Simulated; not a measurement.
EuNi2As2:

```
Eu As Ni
1.0
    -2.04372    2.04372    5.06339
     2.04372   -2.04372    5.06339
     2.04372    2.04372   -5.06339
Eu As Ni
1 2 2
Direct
  0.00000 0.00000 0.00000
  0.36460 0.36460 0.00000
  0.63540 0.63540 0.00000
  0.25000 0.75000 0.50000
  0.75000 0.25000 0.50000
```

The cell is a database's computed one.

| Property | Result |
| --- | --- |
| Program | unnamed code |
| Task | relaxation of cell and atoms |
| Functional | BLYP |
| Dispersion | D4 |
| Potentials or basis | built-in PAW |
| Cutoff | 420 eV (not typed: the program's choice for these potentials) |
| k mesh | 9 × 9 × 9 |
| Occupations | fermi-dirac, width 0.05 eV |
| Spin | collinear spin, ferromagnetic start |
| Starting moments | [7.0, 0.0, 0.0, 1.0, 1.0] μB |

At the start: volume 16.92 Å³/atom.

Task: How do energy, volume and symmetry change on relaxing?

Result: It ends after 4 steps and the volume is 17.26 Å³/atom (+2.0 %); space group I4/mmm (No. 139, to 0.05 Å); moment 6.81 μB per cell.

Step by step:
```
step  energy change (eV)  largest force (eV/Å)  volume (Å³)
   1              0.0000                0.3993        84.59
   2             -0.0174                0.1883        85.65
   3             -0.0217                0.0059        86.29
   4             -0.0225                0.0058        86.29
```

Final structure:
```
Eu As Ni
1.0
    -2.05310    2.05310    5.11765
     2.05310   -2.05310    5.11765
     2.05310    2.05310   -5.11765
Eu As Ni
1 2 2
Direct
  0.00000 0.00000 0.00000
  0.36716 0.36716 0.00000
  0.63284 0.63284 0.00000
  0.25000 0.75000 0.50000
  0.75000 0.25000 0.50000
```

Caveat: the plane-wave basis is chosen anew once the cell has moved, so the energies of steps on either side of that aren't comparable; without U or exact exchange the f levels are misplaced, which can close gaps and shift moments and volumes; pairwise dispersion overbinds metals, which lowers pressure and volume; the PAW data sets come from PBE, with cores solved anew for the run's functional, which leaves a small shift of forces and pressure.

Timing: the BLYP+D4 cell relaxation behind this (5 atoms in its input) took 45 s of wall time on 2 threads of AMD EPYC 9R45 (Zen 5), with a peak memory of 0.92 GiB. The command was `dft run input.yaml --threads 2 --pin off --max-ram 5632MiB --backend cpu --events-out ev --progress --plain --runs-dir out`. The host was shared, and the program was a development build.
